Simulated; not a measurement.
This script for the DFT code, driven from Python starts 3 runs on BaBrF, space group P4/nmm. What input does the engine get in each?

`terms_babrf.py`
```python
"""Dispersion, smearing and cutoff parts of the energy of BaBrF."""

import dft as az

KMESH = (4, 4, 2)

xtal = (
    az.Lattice.of((4.508, 0.0, 0.0), (0.0, 4.508, 0.0), (0.0, 0.0, 7.441))
    .atom("Ba", (0.5, 0.0, 0.1911))
    .atom("Ba", (0.0, 0.5, 0.8089))
    .atom("Br", (0.5, 0.0, 0.6497))
    .atom("Br", (0.0, 0.5, 0.3503))
    .atom("F", (0.0, 0.0, 0.0))
    .atom("F", (0.5, 0.5, 0.0))
)

setup = (
    xtal.calculation()
    .kpoints(*KMESH)
    .occupations(az.OccupationsMethod.FIXED)  # whole-number filling, right only where there is a gap
)
with_term = setup.functional("rpbe", dispersion="d3bjatm").basis(340).cutoff_correction(490).run().report
without = setup.functional("rpbe").basis(340).run().report
finer = setup.functional("rpbe").basis(490).run().report
removed = az.free_energy_without(with_term, az.EnergyTerm.DISPERSION)
print(f"dispersion term            {with_term['components']['e_disp']:.5f} eV")
print(f"F less dispersion          {removed:.5f} eV, run without it {without['free_energy_ev']:.5f} eV")
print(f"F less smearing term       {az.free_energy_without(without, az.EnergyTerm.SMEARING):.5f} eV")
print(f"estimated gain to 490 eV   {with_term['cutoff_correction']['energy_ev']:.5f} eV, found {finer['free_energy_ev'] - without['free_energy_ev']:.5f} eV")
```

Run 1:
```yaml
crystal:
  lattice:
    - [4.508, 0.0, 0.0]
    - [0.0, 4.508, 0.0]
    - [0.0, 0.0, 7.441]
  atoms:
    - { symbol: Ba, position: [0.5, 0.0, 0.1911] }
    - { symbol: Ba, position: [0.0, 0.5, 0.8089] }
    - { symbol: Br, position: [0.5, 0.0, 0.6497] }
    - { symbol: Br, position: [0.0, 0.5, 0.3503] }
    - { symbol: F, position: [0.0, 0.0, 0.0] }
    - { symbol: F, position: [0.5, 0.5, 0.0] }
basis:
  ecutwfc: 340.0
kpoints:
  mp_grid:
    grid: [4, 4, 2]
hamiltonian:
  xc: rpbe
  dispersion: d3bjatm
scf:
  occupations:
    method: fixed
output:
  cutoff_correction: 490.0
```

Run 2, against run 1:
```diff
-  dispersion: d3bjatm
-output:
-  cutoff_correction: 490.0
```

Run 3, against run 1:
```diff
-  ecutwfc: 340.0
+  ecutwfc: 490.0
-  dispersion: d3bjatm
-output:
-  cutoff_correction: 490.0
```

Running `python terms_babrf.py` prints:
```text
DeckWarning: basis.ecutwfc = 340 eV is below the records' recommended 420 eV, and the density's cutoff is lower with it unless basis.ecutrho_ratio is high enough to keep the records' density cutoff: compare with a run at a higher cutoff
dispersion term            -6.82778 eV
F less dispersion          -19130.73457 eV, run without it -19130.73457 eV
F less smearing term       -19130.73457 eV
estimated gain to 490 eV   -0.32751 eV, found -0.31888 eV
```
(Warnings from the package without file and line.)

Caveats:
- Total energies depend on the potentials; only differences at equal settings carry meaning. A total without «per atom» is that of the cell as typed.
- The cutoff lies under the one recommended for these potentials in some of the runs.
- The structure is a deposited one; some such entries were measured under pressure or heat, so a shift against it needn't be the functional's error alone.
- It ran for 4.6 s on 1 thread of Intel(R) Xeon(R) 6975P-C (Granite Rapids), on a shared host, peak memory 0.49 GiB.

(Lines on the test bed's own set-up are left out of the output.)
